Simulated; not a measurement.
# Band structure of CaTl

```
Ca Tl
1.0
     3.84700    0.00000    0.00000
     0.00000    3.84700    0.00000
     0.00000    0.00000    3.84700
Ca Tl
1 1
Direct
  0.00000 0.00000 0.00000
  0.50000 0.50000 0.50000
```

Atom numbers follow the list: Ca1, Tl2.

The cell is COD entry 9008809, as deposited and not checked against the literature; nothing was relaxed.

Theory: DFT, PBE, all-electron LAPW, Dirac equation with spin-orbit coupling.

Sampling and basis: a Γ-centred 10×10×10 k mesh, Fermi–Dirac smearing of 0.03 eV, basis error target 1 meV/atom, no spin polarisation.

Points in fractions of the reciprocal vectors of this cell: Γ (0, 0, 0), X (0, 0.5, 0), M (0.5, 0.5, 0), R (0.5, 0.5, 0.5). The path joins them by straight lines in the order Γ–X–M–Γ–R–X–R–M; legs that retrace an earlier one aren't tabulated. Energies are in eV from the Fermi level.

Q: List the levels at R between -8 and 3 eV.

A: -4.09 (×2), -1.89 (×2), -1.04 (×4).

Q: List the levels at Γ between -8 and 3 eV.

A: 1.39 (×4), 2.06 (×2).

Q: List the levels at X between -8 and 3 eV.

A: -6.55 (×2), -3.33 (×2), 1.50 (×2), 1.61 (×2), 1.95 (×2).

Q: What is the band gap?

A: none: bands cross the Fermi level, a metal.

Time and hardware: the run behind this (2 atoms in its input) needed 2.4 min (wall time) on one thread (processor not recorded). The program was a development build.
